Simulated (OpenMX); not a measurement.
# MgB2 (P6/mmm) in OpenMX: equation of state

How stiff is MgB2 in PBE, and what volume does it want? The cell is scaled to several volumes.

Program: OpenMX 3.8.5. These are calculated values, not measurements. Logs are shortened: lines on timing, memory, paths and dates and some standing lists are left out, and cuts for length are marked.

### Step 1. The structure

It takes space group P6/mmm (No. 191, hexagonal). The conventional cell has a = 3.085 Å, b = 3.085 Å, c = 3.523 Å, α = 90.00°, β = 90.00°, γ = 120.00°. Mg (site symmetry 6/mmm) has 12 B at 2.51 Å as nearest neighbours. Around B (site symmetry -6m2) lie 3 B at 1.78 Å.

### Step 2. Single point, PBE, 9.49 Å³/atom (volume scaled by 0.98)

The input, MgB2.dat:

```
System.CurrrentDirectory             ./
System.Name                          MgB2
DATA.PATH                            ./DFT_DATA13
level.of.stdout                      1
level.of.fileout                     0
Species.Number                       2
<Definition.of.Atomic.Species
  Mg  Mg7.0-s3p2d1           Mg_PBE13
  B   B7.0-s2p2d1            B_PBE13
Definition.of.Atomic.Species>

Atoms.Number                         3
Atoms.SpeciesAndCoordinates.Unit     FRAC
<Atoms.SpeciesAndCoordinates
    1  Mg    0.0000000000    0.0000000000    0.0000000000   4.000  4.000
    2  B     0.6666666667    0.3333333333    0.5000000000   1.500  1.500
    3  B     0.3333333333    0.6666666667    0.5000000000   1.500  1.500
Atoms.SpeciesAndCoordinates>

Atoms.UnitVectors.Unit               Ang
<Atoms.UnitVectors
     3.0642946782    0.0000000000    0.0000000000
    -1.5321473391    2.6537570360    0.0000000000
     0.0000000000    0.0000000000    3.4993549923
Atoms.UnitVectors>

scf.XcType                           GGA-PBE
scf.SpinPolarization                 off
scf.ElectronicTemperature            580.226
scf.maxIter                          100
scf.EigenvalueSolver                 band
scf.Kgrid                            11 11 9
scf.Mixing.Type                      rmm-diisk
scf.Init.Mixing.Weight               0.05
scf.Min.Mixing.Weight                0.001
scf.Max.Mixing.Weight                0.3
scf.Mixing.History                   25
scf.Mixing.StartPulay                8
scf.criterion                        1.0e-8
MD.Type                              nomd
scf.Ngrid                            36 36 48
scf.energycutoff                     500.0
```

Potentials or basis: OpenMX 2013 PBE set, Mg7.0-s3p2d1, B7.0-s2p2d1, fixed grid of 36 × 36 × 48 points.

Started as:

```sh
$ openmx MgB2.dat -nt 1 > MgB2.std
```

MgB2.out:

```text
Required cutoff energy (Ryd) for 3D-grids = 512.4086
      Used cutoff energy (Ryd) for 3D-grids = 508.6098, 508.6098, 520.0062
  Num. of grids of a-, b-, and c-axes = 36, 36, 48

  Num.Grid1.    36
  Num.Grid2.    36
  Num.Grid3.    48

  Cell_Volume =    192.033145029864 (Bohr^3)
  GridVol     =      0.003086952563 (Bohr^3)
  Cell vectors (bohr) of the grid cell (gtv)
    gtv_a =  0.160852146946,  0.000000000000,  0.000000000000
    gtv_b = -0.080426073473,  0.139302045508,  0.000000000000
    gtv_c =  0.000000000000,  0.000000000000,  0.137767126504
    |gtv_a| =  0.160852146946
    |gtv_b| =  0.160852146946
    |gtv_c| =  0.137767126504

***********************************************************

***********************************************************
                  SCF history at MD= 1
***********************************************************

   SCF=   1  NormRD=  1.000000000000  Uele= -14.081697537132
   SCF=   2  NormRD=  1.768107877139  Uele= -14.092532378985
   SCF=   3  NormRD=  1.738552013981  Uele= -14.094114055633
   SCF=   4  NormRD=  0.977713875523  Uele= -14.135722224590
   SCF=   5  NormRD=  0.521080095775  Uele= -14.162105200737
   SCF=   6  NormRD=  0.282670598663  Uele= -14.177875363699
   SCF=   7  NormRD=  0.176012068560  Uele= -14.186897830097
   SCF=   8  NormRD=  0.118251697539  Uele= -14.192336578609
   SCF=   9  NormRD=  0.018379962957  Uele= -14.201710319948
   SCF=  10  NormRD=  0.001367546710  Uele= -14.204191341298
   SCF=  11  NormRD=  0.000090083094  Uele= -14.204481301153
   SCF=  12  NormRD=  0.000003292862  Uele= -14.204471935129
   SCF=  13  NormRD=  0.000000401206  Uele= -14.204471274536
   SCF=  14  NormRD=  0.000000115218  Uele= -14.204471236311
   SCF=  15  NormRD=  0.000000009692  Uele= -14.204471228313

***********************************************************
        Total energy (Hartree) at MD = 1
***********************************************************

  Uele.        -14.204471228313

  Ukin.         42.820259823874
  UH0.        -654.145736228905
  UH1.           0.045925771299
  Una.         -27.805612995229
  Unl.         -17.658640632767
  Uxc0.         -5.671560021790
  Uxc1.         -5.671560021790
  Ucore.       622.781756726509
  Uhub.          0.000000000000
  Ucs.           0.000000000000
  Uzs.           0.000000000000
  Uzo.           0.000000000000
  Uef.           0.000000000000
  UvdW           0.000000000000
  Utot.        -45.305167578799

  Note:
[... 19 lines left out ...]
  (see also PRB 72, 045121(2005) for the energy contributions)

  Chemical potential (Hartree)      -0.256108348221

***********************************************************
           Eigenvalues (Hartree) of SCF KS-eq.
***********************************************************

   Chemical Potential (Hatree) =  -0.25610834822148
   Number of States            =  13.99999999999994
   Eigenvalues
              Up-spin           Down-spin

   kloop=0
   k1=  -0.45454 k2=  -0.45455 k3=  -0.44444

    1   -1.78892702197058  -1.78892702197058
    2   -1.78753465755532  -1.78753465755532
    3   -1.78665926766811  -1.78665926766811
    4   -0.52916079893202  -0.52916079893202
    5   -0.50669057978072  -0.50669057978072
    6   -0.37786952072169  -0.37786952072169
    7   -0.34195525777857  -0.34195525777857
    8   -0.29707119299758  -0.29707119299758
    9   -0.00852412042129  -0.00852412042129
   10    0.01369249948754   0.01369249948754
   11    0.19305921195441   0.19305921195441
   12    0.25111894714938   0.25111894714938
   13    0.31143009790810   0.31143009790810
   14    0.31379030688534   0.31379030688534
   [... 26 higher levels ...]

   kloop=1
   k1=  -0.45454 k2=  -0.45455 k3=  -0.33333

    1   -1.78894240028441  -1.78894240028441
    2   -1.78765346471923  -1.78765346471923
    3   -1.78669850280136  -1.78669850280136
    4   -0.53976041976170  -0.53976041976170
    5   -0.51593055379878  -0.51593055379878
    6   -0.35177650425814  -0.35177650425814
    7   -0.34566036779978  -0.34566036779978
    8   -0.27123429711195  -0.27123429711195
    9   -0.02480034159244  -0.02480034159244
   10    0.04120536350505   0.04120536350505
   11    0.16995177839821   0.16995177839821
   12    0.19301287548856   0.19301287548856
   13    0.26630748404995   0.26630748404995
   14    0.31950833369114   0.31950833369114
   [... 26 higher levels ...]

   [... 542 further k-points ...]

   kloop=544
   k1=   0.00000 k2=  -0.00000 k3=   0.00000

    1   -1.78700073342362  -1.78700073342362
    2   -1.78694323064959  -1.78694323064959
    3   -1.78689127796655  -1.78689127796655
    4   -0.71351132974107  -0.71351132974107
    5   -0.36190617743398  -0.36190617743398
    6   -0.23800175578460  -0.23800175578460
    7   -0.23799374267801  -0.23799374267801
    8   -0.19139383745464  -0.19139383745464
    9   -0.01591282657060  -0.01591282657060
   10   -0.01589273317964  -0.01589273317964
   11    0.09544185834738   0.09544185834738
   12    0.12041835541566   0.12041835541566
   13    0.31260814901091   0.31260814901091
   14    0.48348319260854   0.48348319260854
   [... 26 higher levels ...]

***********************************************************
                   Mulliken populations
***********************************************************

  Total spin moment (muB)   0.000000000

                    Up spin      Down spin     Sum           Diff
      1   Mg      4.351537327  4.351537327   8.703074653   0.000000000
      2    B      1.324231337  1.324231337   2.648462673   0.000000000
      3    B      1.324231337  1.324231337   2.648462673   0.000000000

 Sum of MulP: up   =     7.00000 down          =     7.00000
              total=    14.00000 ideal(neutral)=    14.00000

  Decomposed Mulliken populations

    1   Mg          Up spin      Down spin     Sum           Diff
            multiple
  s           0    0.345313787  0.345313787   0.690627573   0.000000000
   sum over m      0.345313787  0.345313787   0.690627573   0.000000000
  s           1    0.009968133  0.009968133   0.019936265   0.000000000
   sum over m      0.009968133  0.009968133   0.019936265   0.000000000
  s           2    0.006502674  0.006502674   0.013005348   0.000000000
   sum over m      0.006502674  0.006502674   0.013005348   0.000000000
   sum over m+mul  0.361784593  0.361784593   0.723569186   0.000000000
  px          0    1.001168571  1.001168571   2.002337141   0.000000000
  py          0    1.001134663  1.001134663   2.002269326   0.000000000
  pz          0    1.000987002  1.000987002   2.001974003   0.000000000
   sum over m      3.003290235  3.003290235   6.006580470   0.000000000
  px          1    0.172749478  0.172749478   0.345498956   0.000000000
  py          1    0.172660460  0.172660460   0.345320920   0.000000000
  pz          1    0.204126687  0.204126687   0.408253374   0.000000000
   sum over m      0.549536625  0.549536625   1.099073251   0.000000000
   sum over m+mul  3.552826861  3.552826861   7.105653721   0.000000000
  d3z^2-r^2   0    0.051287971  0.051287971   0.102575941   0.000000000
  dx^2-y^2    0    0.066523318  0.066523318   0.133046636   0.000000000
  dxy         0    0.066682176  0.066682176   0.133364353   0.000000000
  dxz         0    0.126242221  0.126242221   0.252484442   0.000000000
  dyz         0    0.126190187  0.126190187   0.252380373   0.000000000
   sum over m      0.436925873  0.436925873   0.873851746   0.000000000
   sum over m+mul  0.436925873  0.436925873   0.873851746   0.000000000

    2    B          Up spin      Down spin     Sum           Diff
            multiple
  s           0    0.307590716  0.307590716   0.615181432   0.000000000
   sum over m      0.307590716  0.307590716   0.615181432   0.000000000
  s           1    0.008966095  0.008966095   0.017932190   0.000000000
   sum over m      0.008966095  0.008966095   0.017932190   0.000000000
   sum over m+mul  0.316556811  0.316556811   0.633113622   0.000000000
  px          0    0.368141522  0.368141522   0.736283045   0.000000000
  py          0    0.367961276  0.367961276   0.735922551   0.000000000
  pz          0    0.272575741  0.272575741   0.545151483   0.000000000
   sum over m      1.008678539  1.008678539   2.017357079   0.000000000
  px          1   -0.010222393 -0.010222393  -0.020444785   0.000000000
  py          1   -0.010251126 -0.010251126  -0.020502252   0.000000000
  pz          1   -0.027925867 -0.027925867  -0.055851734   0.000000000
   sum over m     -0.048399386 -0.048399386  -0.096798772   0.000000000
   sum over m+mul  0.960279154  0.960279154   1.920558307   0.000000000
  d3z^2-r^2   0    0.003662065  0.003662065   0.007324130   0.000000000
  dx^2-y^2    0    0.014485931  0.014485931   0.028971863   0.000000000
  dxy         0    0.014484559  0.014484559   0.028969118   0.000000000
  dxz         0    0.007381766  0.007381766   0.014763533   0.000000000
  dyz         0    0.007381050  0.007381050   0.014762100   0.000000000
   sum over m      0.047395372  0.047395372   0.094790744   0.000000000
   sum over m+mul  0.047395372  0.047395372   0.094790744   0.000000000

    3    B          Up spin      Down spin     Sum           Diff
            multiple
  s           0    0.307590716  0.307590716   0.615181432   0.000000000
   sum over m      0.307590716  0.307590716   0.615181432   0.000000000
  s           1    0.008966095  0.008966095   0.017932190   0.000000000
   sum over m      0.008966095  0.008966095   0.017932190   0.000000000
   sum over m+mul  0.316556811  0.316556811   0.633113622   0.000000000
  px          0    0.368141522  0.368141522   0.736283045   0.000000000
  py          0    0.367961276  0.367961276   0.735922551   0.000000000
  pz          0    0.272575741  0.272575741   0.545151483   0.000000000
   sum over m      1.008678539  1.008678539   2.017357079   0.000000000
  px          1   -0.010222393 -0.010222393  -0.020444785   0.000000000
  py          1   -0.010251126 -0.010251126  -0.020502252   0.000000000
  pz          1   -0.027925867 -0.027925867  -0.055851734   0.000000000
   sum over m     -0.048399386 -0.048399386  -0.096798772   0.000000000
   sum over m+mul  0.960279154  0.960279154   1.920558307   0.000000000
  d3z^2-r^2   0    0.003662065  0.003662065   0.007324130   0.000000000
  dx^2-y^2    0    0.014485931  0.014485931   0.028971863   0.000000000
  dxy         0    0.014484559  0.014484559   0.028969118   0.000000000
  dxz         0    0.007381766  0.007381766   0.014763533   0.000000000
  dyz         0    0.007381050  0.007381050   0.014762100   0.000000000
   sum over m      0.047395372  0.047395372   0.094790744   0.000000000
   sum over m+mul  0.047395372  0.047395372   0.094790744   0.000000000

***********************************************************
       xyz-coordinates (Ang) and forces (Hartree/Bohr)
***********************************************************

<coordinates.forces
  3
    1    Mg     0.00000   0.00000   0.00000   0.000000000037  0.000000000000  0.000000000000
    2     B     1.53215   0.88459   1.74968   0.000003998150  0.000166225796 -0.000000000116
    3     B    -0.00000   1.76917   1.74968  -0.000003998187 -0.000166225797  0.000000000116
coordinates.forces>

***********************************************************
       Fractional coordinates of the final structure
***********************************************************

     1     Mg     0.00000000000000   0.00000000000000   0.00000000000000
     2      B     0.66666666670000   0.33333333330000   0.50000000000000
     3      B     0.33333333330000   0.66666666670000   0.50000000000000
```

Wall time 4.9 min (1 thread of Arm Neoverse N1, shared host); peak memory 1.1 GiB.

Results:

| Item | Value |
| --- | --- |
| Free energy | -1232.8219 eV |
| Largest force | 0.009 eV/Å |
| Band gap on the k mesh | none (metal or under the smearing width) |

Caveat: the basis of atomic orbitals isn't converged, which shifts pressures, moduli and gaps.

### Step 3. Single point, PBE, 9.87 Å³/atom (volume scaled by 1.02)

MgB2.dat, as its differences from that of step 2:

```diff
@@ -21,5 +21,5 @@
 <Atoms.UnitVectors
-     3.0642946782    0.0000000000    0.0000000000
-    -1.5321473391    2.6537570360    0.0000000000
-     0.0000000000    0.0000000000    3.4993549923
+     3.1054310590    0.0000000000    0.0000000000
+    -1.5527155295    2.6893821868    0.0000000000
+     0.0000000000    0.0000000000    3.5463318058
 Atoms.UnitVectors>
```

Potentials or basis: OpenMX 2013 PBE set, Mg7.0-s3p2d1, B7.0-s2p2d1, fixed grid of 36 × 36 × 48 points.

Started as:

```sh
$ openmx MgB2.dat -nt 1 > MgB2.std
```

Run time: 4.8 min. Hardware: 1 thread of Arm Neoverse N1, shared host; peak memory 1 GiB.

It converged, with:

```
Free energy            : -1232.8184 eV
Largest force          : 0.008 eV/Å
Band gap on the k mesh : none (metal or under the smearing width)
```

Caveat: the basis of atomic orbitals isn't converged, which shifts pressures, moduli and gaps.

### Step 4. Single point, PBE, 9.29 Å³/atom (volume scaled by 0.96)

MgB2.dat, as its differences from that of step 3:

```diff
@@ -21,5 +21,5 @@
 <Atoms.UnitVectors
-     3.1054310590    0.0000000000    0.0000000000
-    -1.5527155295    2.6893821868    0.0000000000
-     0.0000000000    0.0000000000    3.5463318058
+     3.0433056997    0.0000000000    0.0000000000
+    -1.5216528499    2.6355800475    0.0000000000
+     0.0000000000    0.0000000000    3.4753860551
 Atoms.UnitVectors>
```

Started as:

```sh
$ openmx MgB2.dat -nt 1 > MgB2.std
```

It took 5 min on 1 thread of Arm Neoverse N1, shared host; peak memory 1.1 GiB.

It converged, with:

```yaml
Free_energy: -1232.8065 eV
Largest_force: 0.009 eV/Å
Band_gap_on_the_k_mesh: none (metal or under the smearing width)
```

Caveat: the basis of atomic orbitals isn't converged, which shifts pressures, moduli and gaps.

### Step 5. Single point, PBE, 10.07 Å³/atom (volume scaled by 1.04)

MgB2.dat, as its differences from that of step 4:

```diff
@@ -21,5 +21,5 @@
 <Atoms.UnitVectors
-     3.0433056997    0.0000000000    0.0000000000
-    -1.5216528499    2.6355800475    0.0000000000
-     0.0000000000    0.0000000000    3.4753860551
+     3.1255967608    0.0000000000    0.0000000000
+    -1.5627983804    2.7068461969    0.0000000000
+     0.0000000000    0.0000000000    3.5693605797
 Atoms.UnitVectors>
```

Started as:

```sh
$ openmx MgB2.dat -nt 1 > MgB2.std
```

It took 4.4 min on 1 thread of Arm Neoverse N1, shared host; peak memory 1 GiB.

Results (log left out):

```
Free energy            : -1232.8014 eV
Largest force          : 0.008 eV/Å
Band gap on the k mesh : none (metal or under the smearing width)
```

Caveat: the basis of atomic orbitals isn't converged, which shifts pressures, moduli and gaps.

### Step 6. Single point, PBE, 9.10 Å³/atom (volume scaled by 0.94)

MgB2.dat, as its differences from that of step 5:

```diff
@@ -21,5 +21,5 @@
 <Atoms.UnitVectors
-     3.1255967608    0.0000000000    0.0000000000
-    -1.5627983804    2.7068461969    0.0000000000
-     0.0000000000    0.0000000000    3.5693605797
+     3.0220231454    0.0000000000    0.0000000000
+    -1.5110115727    2.6171488148    0.0000000000
+     0.0000000000    0.0000000000    3.4510818610
 Atoms.UnitVectors>
```

Potentials or basis: OpenMX 2013 PBE set, Mg7.0-s3p2d1, B7.0-s2p2d1, fixed grid of 36 × 36 × 48 points.

Started as:

```sh
$ openmx MgB2.dat -nt 1 > MgB2.std
```

Run time: 5.2 min. Hardware: 1 thread of Arm Neoverse N1, shared host; peak memory 1.1 GiB.

Results (log left out):

```yaml
Free_energy: -1232.7781 eV
Largest_force: 0.009 eV/Å
Band_gap_on_the_k_mesh: none (metal or under the smearing width)
```

Caveat: the basis of atomic orbitals isn't converged, which shifts pressures, moduli and gaps.

### Step 7. Single point, PBE, 10.26 Å³/atom (volume scaled by 1.06)

MgB2.dat, as its differences from that of step 6:

```diff
@@ -21,5 +21,5 @@
 <Atoms.UnitVectors
-     3.0220231454    0.0000000000    0.0000000000
-    -1.5110115727    2.6171488148    0.0000000000
-     0.0000000000    0.0000000000    3.4510818610
+     3.1455055572    0.0000000000    0.0000000000
+    -1.5727527786    2.7240877203    0.0000000000
+     0.0000000000    0.0000000000    3.5920959734
 Atoms.UnitVectors>
```

Started as:

```sh
$ openmx MgB2.dat -nt 1 > MgB2.std
```

Wall time 4.3 min (1 thread of Arm Neoverse N1, shared host); peak memory 0.98 GiB.

The run converged. Its results:

```
Free energy            : -1232.7755 eV
Largest force          : 0.007 eV/Å
Band gap on the k mesh : none (metal or under the smearing width)
```

Caveat: the basis of atomic orbitals isn't converged, which shifts pressures, moduli and gaps.

### Step 8. Equation of state, PBE

Potentials or basis: OpenMX 2013 PBE set, Mg7.0-s3p2d1, B7.0-s2p2d1, fixed grid of 36 × 36 × 48 points.

No new run: the results of the series are fitted here.

What came out:

* Equilibrium volume: 9.64 Å³/atom
* Bulk modulus at fixed shape and positions: 150 GPa
* Pressure derivative of the bulk modulus: 3.5

Energy against volume, from the lowest point:
```
volume (Å³/atom)  energy (meV/atom)
           9.098              15.78
           9.292               6.32
           9.485               1.19
           9.679               0.00
           9.873               2.35
          10.066               8.00
          10.260              16.66
```

Caveat: volumes in these bases differ from converged ones by about 1 %, for some elements by several; the cell was scaled at fixed shape and fractional positions, which overstates the stiffness of a crystal with free parameters, most of all of layers and chains; the basis of atomic orbitals isn't converged, which shifts pressures, moduli and gaps.
